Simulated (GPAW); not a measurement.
Here is a GPAW 26.7.0 calculation.

run.py

```python
from ase.eos import EquationOfState
from ase.io import Trajectory, read
from ase.units import GPa
from gpaw import GPAW, PW

atoms = read('NbC.cif')

traj = Trajectory('eos.traj', 'w')
volumes, energies = [], []
for x in [0.94, 0.96, 0.98, 1.0, 1.02, 1.04, 1.06]:
    a = atoms.copy()
    a.set_cell(atoms.cell * x**(1 / 3), scale_atoms=True)
    calc = GPAW(mode=PW(800),
                xc='LDA',
                kpts={'size': (8, 8, 8), 'gamma': True},
                occupations={'name': 'fermi-dirac', 'width': 0.05},
                setups={'Nb': '5'},
                nbands=-11,
                convergence={'density': 1e-05, 'energy': 1e-05},
                maxiter=150,
                txt=f'eos-{x:.2f}.txt')
    a.calc = calc
    energies.append(a.get_potential_energy(force_consistent=True))
    volumes.append(a.get_volume())
    p = -a.get_stress()[:3].mean() / GPa
    calc.write(f'eos-{x:.2f}.gpw')
    traj.write(a)
    print(f'{x:.2f} {volumes[-1]:10.4f} A^3 {energies[-1]:14.6f} eV {p:9.3f} GPa', flush=True)

v0, e0, B = EquationOfState(volumes, energies, eos='birchmurnaghan').fit()
print(f'V0 = {v0:.4f} A^3, E0 = {e0:.6f} eV, B0 = {B / GPa:.2f} GPa')
```

The input NbC.cif:

```cif
data_NbC
_cell_length_a 3.16013092
_cell_length_b 3.16013092
_cell_length_c 3.16013092
_cell_angle_alpha 60.00000000
_cell_angle_beta 60.00000000
_cell_angle_gamma 60.00000000
_space_group_name_H-M_alt 'P1'
_space_group_name_Hall 'P 1'
_space_group_IT_number 1
loop_
_space_group_symop_operation_xyz
'x,y,z'
loop_
_atom_site_label
_atom_site_type_symbol
_atom_site_symmetry_multiplicity
_atom_site_Wyckoff_symbol
_atom_site_fract_x
_atom_site_fract_y
_atom_site_fract_z
_atom_site_occupancy
Nb1 Nb 1 a 0.0000000000 0.0000000000 0.0000000000 1
C1 C 1 a 0.5000000000 0.5000000000 0.5000000000 1
```

Potentials or basis: the program's PAW data sets (release 1.2.1) made for this functional, other valence, pw.

Command:

```console
$ OMP_NUM_THREADS=1 python run.py
```

Q: What does it give for the bulk modulus?

A: 346 GPa.

Q: What does it give for the pressure derivative of the bulk modulus?

A: 4.5.

Q: What does it give for the equilibrium volume?

A: 11.09 Å³/atom.

Energy against volume, from the lowest point:
| volume (Å³/atom) | energy (meV/atom) |
| --- | --- |
| 10.488 | 38.13 |
| 10.711 | 14.14 |
| 10.934 | 1.84 |
| 11.158 | 0.00 |
| 11.381 | 7.53 |
| 11.604 | 23.49 |
| 11.827 | 46.95 |

LDA usually gives volumes a few per cent too small. Zero-point motion and thermal expansion aren't in these numbers.

Run time: the LDA equation of state behind this (2 atoms in its input) took 96 s on one thread of Arm Neoverse V1. The host was shared with other jobs, which can slow a run.
